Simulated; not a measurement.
Geometry optimisation: input, command and trajectory.

```yaml
crystal:
  lattice:
    - [0.0, 2.2158, 2.2158]
    - [2.2158, 0.0, 2.2158]
    - [2.2158, 2.2158, 0.0]
  atoms:
    - { symbol: Ti, position: [0.0, 0.0, 0.0] }
    - { symbol: H, position: [0.25, 0.25, 0.25] }
    - { symbol: H, position: [0.75, 0.75, 0.75] }
basis:
  ecutwfc: 420
kpoints:
  mp_grid: { grid: [16, 16, 16] }
hamiltonian:
  xc: pbe
scf:
  occupations: { method: gaussian, width: 0.1 }
output:
  forces: true
  stress: true
  eigenvalues: true
  write_density: true
  write_potential: true
  elf: true
  volumetric_format: npy
relax:
  adjacent_minimum: "off"
  f_tol: 0.005
  max_steps: 80
  cell: { stress_tol: 0.05 }
```

```bash
dft run input.yaml --threads 1 --pin off --max-ram 2560MiB --backend cpu --events-out ev --progress --plain --runs-dir out
```

Theory: DFT PBE, scalar-relativistic, plane waves, PAW.

Of 4 frames 3 are shown, positions in Å and forces in eV/Å; the SCF threshold varies from step to step. Steps run on the plane waves of an earlier cell, with a Pulay correction in the pressure. The basis is chosen afresh for the last frame, the zero of the energies, and at times for earlier ones too; energy and pressure step there, also at an unchanged geometry.

```xyz
3
Lattice="0.0000 2.2158 2.2158 2.2158 0.0000 2.2158 2.2158 2.2158 0.0000" Properties=species:S:1:pos:R:3:forces:R:3 pbc="T T T" step=1 free_energy_over_end_meV_per_atom=0.12 pressure_GPa=-0.84
Ti    0.0000    0.0000    0.0000    0.0000    0.0000    0.0000
H     1.1079    1.1079    1.1079    0.0000    0.0000    0.0000
H     3.3237    3.3237    3.3237    0.0000    0.0000    0.0000
3
Lattice="0.0000 2.2096 2.2096 2.2096 0.0000 2.2096 2.2096 2.2096 0.0000" Properties=species:S:1:pos:R:3:forces:R:3 pbc="T T T" step=2 free_energy_over_end_meV_per_atom=-0.06 pressure_GPa=0.34
Ti    0.0000    0.0000    0.0000    0.0000    0.0000    0.0000
H     1.1048    1.1048    1.1048    0.0000    0.0000    0.0000
H     3.3144    3.3144    3.3144    0.0000    0.0000    0.0000
3
Lattice="0.0000 2.2114 2.2114 2.2114 0.0000 2.2114 2.2114 2.2114 0.0000" Properties=species:S:1:pos:R:3:forces:R:3 pbc="T T T" step=4 free_energy_over_end_meV_per_atom=0.00 pressure_GPa=-0.01
Ti    0.0000    0.0000    0.0000    0.0000    0.0000    0.0000
H     1.1057    1.1057    1.1057    0.0000    0.0000    0.0000
H     3.3171    3.3171    3.3171    0.0000    0.0000    0.0000
```

It took 11 s on 1 thread of Arm Neoverse V1, on a shared host, peak memory 0.33 GiB.